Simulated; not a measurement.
**Work and stress of cleavage in TaRu**

Theory: DFT PBEsol, scalar-relativistic, plane waves, PAW. Cutoff 420 eV, Γ-centred 19×19×6 k-points, Gaussian smearing of 0.15 eV. Spin–orbit coupling is left out, which can shift energies with elements as heavy as these. No spin polarisation. Energies are free energies at this smearing, counted from the undisturbed cell; pressure is positive in compression.

The starting cell (relaxed at this level; with this scan's settings it stands at -0.2 GPa; it needn't be the usual structure):

```
CELL_PARAMETERS angstrom
-2.13774 2.13824 0.00000
-2.13774 -2.13824 0.00000
0.00000 0.00000 10.16992
ATOMIC_POSITIONS crystal
Ta 0.50000 0.50000 0.91667
Ta 0.50000 0.50000 0.25000
Ta 0.50000 0.50000 0.58333
Ru 0.00000 0.00000 0.75000
Ru 0.00000 0.00000 0.08333
Ru 0.00000 0.00000 0.41667
```

The cut lies on the cell's a–b face, a (0 0 1) plane (indices in the standard cell, whose axes needn't be the Cartesian ones shown) of area 9.14 Å², between layers 1.69 Å apart. Vector c is lengthened by d along the normal with the atoms' Cartesian places fixed: one unrelaxed cut a cell. The traction is positive where the two halves pull on each other.

| d (Å) | energy (J/m²) | traction (GPa) |
| --- | --- | --- |
| -0.30 | 0.59 | -45.7 |
| 0.00 | 0.00 | 0.4 |
| 0.25 | 0.30 | 21.6 |
| 0.50 | 1.00 | 33.3 |
| 1.00 | 2.86 | 37.6 |
| 2.00 | 5.66 | 17.8 |
| 3.00 | 6.76 | 5.9 |
| 6.00 | 7.16 | 0.0 |

Question: What are the work of separation and the cleavage stress, and do they fit the universal binding curve?

Answer: The energy levels off near W ≈ 7.16 J/m² (the traction is down to 0.0 GPa), the energy of the two unrelaxed faces, 3.58 J/m² each on average. The largest sampled traction is 37.6 GPa at d = 1.00 Å, and a parabola through it and its two neighbours peaks at σ_max ≈ 37.6 GPa, d ≈ 0.98 Å. The curve E = W[1 − (1 + d/ℓ)exp(−d/ℓ)] peaks in traction at d = ℓ with σ_max = W/(eℓ); with 1 J/m² per Å = 10 GPa this W and σ_max give ℓ = 0.70 Å. A parabola through that curve at the same three d peaks at 0.68 Å, against 0.98 Å here, so the traction peaks further out than on that curve. Real crystals break at far lower stress, because cracks concentrate it, and on the plane of lowest W, which needn't be this one.

The cut is rigid; relaxing the faces lowers these energies and usually the stresses.

In a metal these slopes depend on the k mesh and the smearing.

Time and hardware: 9 of the runs behind this (PBEsol single point; inputs of 6 atoms) took 32 to 84 s of wall time each (median 58 s), on 2 threads of Intel Xeon Platinum 8375C (Ice Lake) or Intel Xeon Platinum 8488C (Sapphire Rapids). Launch command: `dft run input.yaml --threads 2 --pin off --max-ram 5120MiB --backend cpu --events-out ev --progress --plain --runs-dir out`. The hosts were shared, so the times are rough. The program was a development build.
